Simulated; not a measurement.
Take a crystal in which Se has been replaced by Te on all its sites, with the cell rescaled by a rough guess (in some cases also distorted within its space group) and nothing relaxed:

```
Sn Pb Te
1.0
     2.28046    1.31662    7.88692
    -2.28046    1.31662    7.88692
     0.00000   -2.63324    7.88692
Sn Pb Te
1 1 2
Direct
  0.50000 0.50000 0.50000
  0.00000 0.00000 0.00000
  0.75657 0.75657 0.75657
  0.24343 0.24343 0.24343
```

Method: DFT PBEsol, scalar-relativistic, plane waves, PAW.

Cutoff 420 eV; k points 9×9×9 on the computed 4-atom cell (Γ-centred); Gaussian smearing, width 0.01 eV; no spin polarisation.

Q: What pressure does the cell carry?

A: The pressure is -3.5 GPa (positive in compression), so the cell would contract.

Q: Is it a metal on this mesh?

A: No: the gap is 0.22 eV, the least direct gap 0.53 eV.

Q: What is its energy against the elements in their standard states?

A: -0.264 eV/atom at this unrelaxed geometry, with the elements in the same functional.

Spin-orbit coupling is left out, which matters for the bands of heavy elements. An odd mesh misses points on the zone edge, so a gap read on it can be too wide.

Cost: 4 timed runs behind this took 1.5 to 28 s of wall time each, on 1 to 4 threads (processor not recorded). Among them: PBEsol single point, 28 s on one thread. The program was a development build.
